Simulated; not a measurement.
**Equation of state of Hg3S2F2**

A database entry relaxed whole under r2SCAN (I2_13):

```
CELL_PARAMETERS angstrom
-4.09124 4.09124 4.09124
4.09124 -4.09124 4.09124
4.09124 4.09124 -4.09124
ATOMIC_POSITIONS crystal
Hg 0.25000 0.57775 0.32775
Hg 0.75000 0.92225 0.17225
Hg 0.32775 0.25000 0.57775
Hg 0.17225 0.75000 0.92225
Hg 0.57775 0.32775 0.25000
Hg 0.92225 0.17225 0.75000
S 0.57763 0.57763 0.57763
S 0.50000 0.00000 0.92237
S 0.92237 0.50000 0.00000
S 0.00000 0.92237 0.50000
F 0.06679 0.06679 0.06679
F 0.50000 0.00000 0.43321
F 0.43321 0.50000 0.00000
F 0.00000 0.43321 0.50000
```

The cell was scaled uniformly, its shape held, and the atoms relaxed at each volume with plane-wave PAW DFT (r2SCAN, 500 eV, 6×6×6 Γ-centred mesh, fermi-dirac occupations of width 0.020 eV; no spin, no spin-orbit coupling). One row is withheld.

```
volume (Å³/atom)  energy over the lowest (meV/atom)  pressure (GPa)
          18.392                               10.3            3.02
          18.783                                  ?               ?
          19.174                                1.1            0.86
          19.566                                0.0           -0.03
          19.957                                0.9           -0.72
          20.348                                3.4           -1.33
          20.740                                7.3           -1.86
```

Question: Fit the pressures of the other rows to the third-order Birch-Murnaghan form.

Answer: With f = [(V₀/V)^(2/3) − 1]/2 and P = 3B₀f(1 + 2f)^(5/2)[1 + 3(B₀′ − 4)f/2], least squares gives V₀ = 19.56 Å³ an atom, B₀ = 39.2 GPa and B₀′ = 7.2; the rows miss the fit by 0.03 GPa. The slope of the energies differs from these pressures by less than 0.05 GPa.

Question: What does the withheld row hold?

Answer: The fit gives 1.85 GPa at 18.783 Å³; the run gave 1.87 GPa and 4.4 meV an atom.

Caveats: the shape of the cell was held; 0 K, fixed nuclei; the symmetry was kept, and this need not be the phase that is stable at 0 K; one mesh for all volumes; pressure is positive in compression.

Timing: 8 timed runs behind this (inputs of 14 atoms) took 58 s to 2.3 min of wall time each (median 1.8 min), on 4 threads of Intel Xeon 6975P-C (Granite Rapids). Launch command: `dft run input.yaml --threads 4 --pin off --max-ram 10240MiB --backend cpu --events-out ev --progress --plain --runs-dir out`. The hosts were shared, so the times are rough. The program was a development build.
